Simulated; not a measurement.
# TaRu (Pm-3m): a series of runs

Runs on TaRu. Level: PBE. Tasks: single point.

Program: an electronic-structure code. These are calculated values, not measurements. Logs are shortened: lines on timing, memory, paths and dates and some standing lists are left out, and cuts for length are marked.

## (1) The crystal as given

Symmetry: Pm-3m, No. 221, cubic system. The conventional cell has a = 3.187 Å, b = 3.187 Å, c = 3.187 Å, α = 90.00°, β = 90.00°, γ = 90.00°. Around Ta (site symmetry m-3m) lie 8 Ru at 2.76 Å. Ru (site symmetry m-3m) is surrounded by 8 Ta at 2.76 Å.

## (2) Single point, PBE

File input.yaml:

```yaml
crystal:
  lattice:
    - [3.187, 0.0, 0.0]
    - [0.0, 3.187, 0.0]
    - [0.0, 0.0, 3.187]
  atoms:
    - { symbol: Ta, position: [0.5, 0.5, 0.5] }
    - { symbol: Ru, position: [0.0, 0.0, 0.0] }
hamiltonian:
  xc: pbe
  pseudopotentials: { kind: paw }
kpoints:
  mp_grid: { grid: [8, 8, 8] }
scf:
  occupations: { method: gaussian, width: 0.021 }
output:
  forces: true
  stress: true
  eigenvalues: true
```

Potentials or basis: built-in PAW.

Run with:

```
dft run input.yaml --threads 2 --pin off --max-ram 5632MiB --backend cpu --events-out ev --progress --plain --runs-dir out
```

Output:

```text
Warning: RAYON_NUM_THREADS=2 ignored (pool sized by the plan → 2); use --threads N
Engine: dft, aarch64-unknown-linux-gnu
Pseudopotentials: kind: paw
Pseudopotential: Ta, paw, valence charge 13, recommended cutoff 420 eV (normal), Ta.paw
Pseudopotential: Ru, paw, valence charge 16, recommended cutoff 420 eV (normal), Ru.paw
Functional definition: PBE
  parameter kappa = 0.804
  parameter beta = 0.06672455060314922
  exchange = pbe_x(kappa = kappa, mu = beta*pi^2/3)
  correlation = pbe_c(beta = beta)
Crystal: 2 atoms, lattice volume = 32.370 Å³
Basis set: ecut = 420 eV, 619 PW (Γ), exchange–correlation on 48×48×48 points (8 copies of the dense FFT grid, shifted against one another)
Bands: 19, of which v1, the nominal top of the filled ones, is band 15 counted from 1 (14 counted from 0)
Symmetry: 48 space group operations
Space group: Pm-3m (ITA 221), of the structure as read, at distance tolerance 3.2e-5 Å
k-points: 35 of 512
Non-local potential: Ta, projectors of the file, l = 0: 3, l = 1: 2, l = 2: 2, l = 3: 1
Non-local potential: Ru, projectors of the file, l = 0: 3, l = 1: 2, l = 2: 2, l = 3: 1
PAW form: soft (Blöchl's): semilocal exchange-correlation on the pseudo side does not see the compensation charge
PAW one-centre angular grid: Ta, 590 points (default); XC on 64 Gauss nodes
PAW one-centre angular grid: Ru, 590 points (default); XC on 64 Gauss nodes
Initial density: superposition of atomic densities (neutral atoms: chi_scale 0, normalization atom), corrected by the library's trained network
Initial wavefunctions: pseudopotential atomic-orbital guess
Functional: x = pbe(κ = 0.804, μ = 0.2195149727645171), c = pbe(β = 0.06672455060314922)
SCF iter   1: F=—  HF=-15811.480139 eV  |F-HF|=—  |Δ(HF+E_count)|=         —  Δρ=3.36e-3  dr2=3.73e-3  ethr=1.77e-3  ⟨swp⟩=5.8  Hψ=2881  notcnv=0
preconditioner: auto → none  [insulator: Δε(μ)=0.040 eV  Ē_g=5.415 eV  σ=0.021 eV  W_gap=0.51  n_scr=6 (ndim 8)  ℏωp=23.5 eV  f_vac=0.000  D(μ)=4.47/eV (n_scr^D=80)  ε∞_Penn≈19.9]
SCF iter   2: F=—  HF=-15811.481052 eV  |F-HF|=—  |Δ(HF+E_count)|=   9.14e-4  Δρ=1.89e-3  dr2=1.40e-3  ethr=1.28e-5  ⟨swp⟩=2.0  Hψ=1486  notcnv=0  defer=8
SCF iter   3: F=—  HF=-15811.481016 eV  |F-HF|=—  |Δ(HF+E_count)|=   3.67e-5  Δρ=3.43e-4  dr2=3.60e-5  ethr=4.82e-6  ⟨swp⟩=1.3  Hψ=661  notcnv=0  defer=8
SCF iter   4: F=—  HF=-15811.480993 eV  |F-HF|=—  |Δ(HF+E_count)|=   2.26e-5  Δρ=1.63e-4  dr2=9.31e-6  ethr=1.24e-7  ⟨swp⟩=2.2  Hψ=1150  notcnv=0  defer=8
SCF iter   5: F=—  HF=-15811.480992 eV  |F-HF|=—  |Δ(HF+E_count)|=   6.59e-7  Δρ=2.68e-5  dr2=1.06e-7  ethr=3.21e-8  ⟨swp⟩=1.6  Hψ=687  notcnv=0  defer=8
SCF iter   6: F=-15811.480992 eV  HF=-15811.480992 eV  |F-HF|=2.58e-9  |Δ(HF+E_count)|=   1.22e-8  Δρ=6.13e-6  dr2=5.09e-9  ethr=3.45e-10  ⟨swp⟩=5.3  Hψ=2537  notcnv=0
SCF 1 converged in 6 iterations: F = -15811.480992 eV  dr2 = 5.09e-9
SCF converged after 6 iterations
Free energy (F): -15811.480992 eV
Harris-Foulkes:  -15811.480992 eV  (|F-HF|=2.58e-9)
Internal energy: -15811.480101 eV  (E = F + TS)
E sigma→0 (E₀):  -15811.480547 eV
Entropy (-TS):   -0.000891 eV (-0.446 meV/atom)
Fermi energy:    21.093246 eV
--- Per-component energies (eV) ---
  E_band       = -187.300228
  E_kinetic    = 878.900503
  E_local      = -1961.611680  (includes V_loc(G=0)·N_el)
  E_nonlocal   = 357.207425
  E_hartree    = 657.828394
  E_xc         = -408.750370
  E_vxc        = -442.884666  (∫ρ·V_xc dr)
  E_paw        = -11857.233162  (= ΣΔE_a)
  E_vpaw       = -334.568607  (= ΣTr[D̂ρ^β])
  E_aug_tail   = -0.000057  (compensation charges beyond the density's cutoff)
  E_ewald      = -3477.821154
  E_smearing   = -0.000891  (= −TS)
  E_closure    = -0.000000  (closes the sum)
  Σ components = -15811.480992   (vs F -15811.480992, Δ=0.00e0)
--- Forces (eV/Å), atoms counted from 1 ---
  atom   1  Ta     0.00000000    -0.00000000     0.00000000
  atom   2  Ru     0.00000000    -0.00000000     0.00000000
  max |Σ_I F_I| component: 3.37e-29 eV/Å
--- Stress (GPa, compression-positive) ---
       -2.866090       0.000000       0.000000
        0.000000      -2.866090       0.000000
        0.000000       0.000000      -2.866090
  P = ⅓ Tr σ = -2.8661 GPa (-28.661 kbar)
--- Band table (eV; the first three rows and the last of 35) ---
  k-point 0: bands = ["-52.0558", "-47.5854", "-22.0342", "-22.0342", "-22.0342", "-13.9311", "-13.9311", "-13.9311", "12.3213", "15.2932", "15.2932", "18.7559", "18.7559", "18.7559", "22.0793", "22.0793", "25.0729", "25.0729", "25.0729"]
  k-point 1: bands = ["-52.0545", "-47.5842", "-22.0475", "-22.0317", "-22.0317", "-13.9786", "-13.9311", "-13.9311", "12.6606", "15.4644", "15.5452", "18.7276", "18.7276", "18.8669", "21.6952", "22.2117", "24.0939", "24.0939", "24.8433"]
  k-point 2: bands = ["-52.0515", "-47.5812", "-22.0792", "-22.0256", "-22.0256", "-14.0919", "-13.9310", "-13.9310", "13.6013", "15.9630", "16.1493", "18.6901", "18.6901", "19.1677", "20.7196", "22.4485", "22.6073", "22.6073", "24.2681"]
  k-point 34: bands = ["-52.0341", "-47.5521", "-22.1082", "-22.1082", "-22.1082", "-14.1904", "-14.1904", "-14.1904", "17.3750", "17.3750", "17.3750", "18.1740", "18.1740", "18.1740", "20.8228", "20.8228", "25.2834", "25.2834", "28.0402"]
```

It took 1.1 s on 2 threads of Arm Neoverse V1, shared host; peak memory 0.3 GiB.

What came out:

| Property | Result |
| --- | --- |
| Free energy | -15811.4810 eV |
| Pressure | -2.9 GPa |
| Band gap on the k mesh | none (metal or under the smearing width) |

The run has no spin-orbit coupling, so splittings on Ta are missing.

## (3) Single point, PBE

input.yaml: that of step 2 with these lines changed.

```diff
@@ -14,3 +14,3 @@
 scf:
-  occupations: { method: gaussian, width: 0.021 }
+  occupations: { method: gaussian, width: 0.022 }
 output:
```

Potentials or basis: built-in PAW.

Run with:

```
dft run input.yaml --threads 2 --pin off --max-ram 5632MiB --backend cpu --events-out ev --progress --plain --runs-dir out
```

Wall time 0.82 s (2 threads of Arm Neoverse V1, shared host); peak memory 0.3 GiB.

The run converged. Its results:

- Free energy: -15811.4810 eV
- Pressure: -2.9 GPa
- Band gap on the k mesh: none (metal or under the smearing width)

Levels at points of the mesh, in eV from the Fermi level:
| k point | band 11 | band 12 | band 13 | band 14 | band 15 | band 16 | band 17 | band 18 | band 19 |
| --- | --- | --- | --- | --- | --- | --- | --- | --- | --- |
| (0.00, 0.00, 0.00) | -5.80 | -2.34 | -2.34 | -2.34 | 0.99 | 0.99 | 3.98 | 3.98 | 3.98 |
| (0.00, 0.00, -0.50) | -3.78 | -2.34 | -2.34 | -2.32 | -1.37 | -0.02 | -0.02 | 0.79 | 2.26 |
| (0.00, -0.50, -0.50) | -4.01 | -4.01 | -0.35 | 0.09 | 0.50 | 0.50 | 1.59 | 4.01 | 4.24 |
| (-0.50, -0.50, -0.50) | -3.72 | -2.92 | -2.92 | -2.92 | -0.27 | -0.27 | 4.19 | 4.19 | 6.95 |

Spin-orbit coupling is left out, which matters for the levels of Ta.

## (4) Single point, PBE

input.yaml: that of step 3 with these lines changed.

```diff
@@ -14,3 +14,3 @@
 scf:
-  occupations: { method: gaussian, width: 0.022 }
+  occupations: { method: gaussian, width: 0.023 }
 output:
@@ -19 +19,5 @@
   eigenvalues: true
+  write_density: true
+  write_potential: true
+  elf: true
+  volumetric_format: npy
```

Run with:

```
dft run input.yaml --threads 2 --pin off --max-ram 5632MiB --backend cpu --events-out ev --progress --plain --runs-dir out
```

It took 1.1 s on 2 threads of Arm Neoverse V1, shared host; peak memory 0.3 GiB.

It converged, with:

```yaml
Free_energy: -15811.4811 eV
Pressure: -2.9 GPa
Band_gap_on_the_k_mesh: none (metal or under the smearing width)
```

Levels at points of the mesh, in eV from the Fermi level:
```tsv
k point	band 12	band 13	band 14	band 15	band 16	band 17	band 18	band 19
(0.00, 0.00, 0.00)	-2.34	-2.34	-2.34	0.99	0.99	3.98	3.98	3.98
(0.00, 0.00, -0.50)	-2.34	-2.34	-2.32	-1.37	-0.02	-0.02	0.79	2.26
(0.00, -0.50, -0.50)	-4.01	-0.35	0.09	0.50	0.50	1.58	4.01	4.24
(-0.50, -0.50, -0.50)	-2.92	-2.92	-2.92	-0.27	-0.27	4.19	4.19	6.95
```

The run has no spin-orbit coupling, so splittings on Ta are missing.

## (5) Single point, PBE

input.yaml: that of step 4 with these lines changed.

```diff
@@ -14,3 +14,3 @@
 scf:
-  occupations: { method: gaussian, width: 0.023 }
+  occupations: { method: gaussian, width: 0.024 }
 output:
@@ -19,5 +19 @@
   eigenvalues: true
-  write_density: true
-  write_potential: true
-  elf: true
-  volumetric_format: npy
```

Run with:

```
dft run input.yaml --threads 2 --pin off --max-ram 5632MiB --backend cpu --events-out ev --progress --plain --runs-dir out
```

Wall time 0.91 s (2 threads of Arm Neoverse V1, shared host); peak memory 0.3 GiB.

Results (log left out):

| Quantity | Value |
| --- | --- |
| Free energy | -15811.4811 eV |
| Pressure | -2.9 GPa |
| Band gap on the k mesh | none (metal or under the smearing width) |

Levels at points of the mesh, in eV from the Fermi level:
| k point | band 12 | band 13 | band 14 | band 15 | band 16 | band 17 | band 18 | band 19 |
| --- | --- | --- | --- | --- | --- | --- | --- | --- |
| (0.00, 0.00, 0.00) | -2.34 | -2.34 | -2.34 | 0.99 | 0.99 | 3.98 | 3.98 | 3.98 |
| (0.00, 0.00, -0.50) | -2.34 | -2.34 | -2.32 | -1.37 | -0.03 | -0.03 | 0.79 | 2.26 |
| (0.00, -0.50, -0.50) | -4.01 | -0.35 | 0.09 | 0.50 | 0.50 | 1.58 | 4.01 | 4.24 |
| (-0.50, -0.50, -0.50) | -2.92 | -2.92 | -2.92 | -0.27 | -0.27 | 4.19 | 4.19 | 6.95 |

## (6) Overview

| smearing | gap on the mesh (eV) | pressure (GPa) |
| --- | --- | --- |
| gaussian 0.021 eV | none | -2.9 |
| gaussian 0.022 eV | none | -2.9 |
| gaussian 0.023 eV | none | -2.9 |
| gaussian 0.024 eV | none | -2.9 |

Alike in all rows: task single point; level PBE; potentials or basis built-in PAW; no spin polarisation; cell as given; k mesh 8 × 8 × 8; cutoff (eV) 420.

Every run on the cell as given and a fine mesh finds a metal.

Total energies depend on the potentials used, so only differences within one code and one set of settings carry meaning.
